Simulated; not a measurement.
Runs of the program on ZrTiN2. The structure is trigonal, space group R-3m (No. 166). Conventional cell: a = 3.148 Å, b = 3.148 Å, c = 15.354 Å, α = 90.00°, β = 90.00°, γ = 120.00°. Around Zr (site symmetry -3m) lie 6 N at 2.28 Å. Ti (site symmetry -3m) has 6 N at 2.17 Å as nearest neighbours. Around N (site symmetry 3m) lie 3 Ti at 2.17 Å and 3 Zr at 2.28 Å. The cell comes from a database or a generator and needn't be the stable form of this composition.

| share of exact exchange | gap on the mesh (eV) | pressure (GPa) | largest force (eV/Å) |
| --- | --- | --- | --- |
| 0.05 | none | -4.3 | 0.20 |
| 0.2 | none | -8.4 | 0.16 |
| 0.1 | none | -5.7 | (b) |
| 0.15 | none | -7.1 | (a) |

Alike in all rows: task single point; level HSE06 form with a typed share of exact exchange; potentials or basis built-in PAW; no spin polarisation; cell as given; k mesh 5 × 5 × 5; cutoff (eV) 420; smearing fermi-dirac 0.05 eV; the mesh is coarse, so values aren't converged.

Task: Fill in the values left out.

Result: (a) 0.17; (b) 0.19.

Caveats: all runs use coarse meshes; the PAW data sets come from PBE, with cores solved anew for the run's functional, which leaves a small shift of forces and pressure; the thresholds are loose for stress.

A k mesh can miss the band edges, and the runs leave out spin-orbit coupling on Zr.

A gap of «none» marks a metal or a gap under the smearing width.

Time and hardware: 4 timed runs behind this (inputs of 4 atoms) took 48 to 54 s of wall time each, on 2 threads of Arm Neoverse N1. Launch command: `dft run input.yaml --threads 2 --pin off --max-ram 5632MiB --backend cpu --events-out ev --progress --plain --runs-dir out`. The hosts were shared, and the program was a development build.
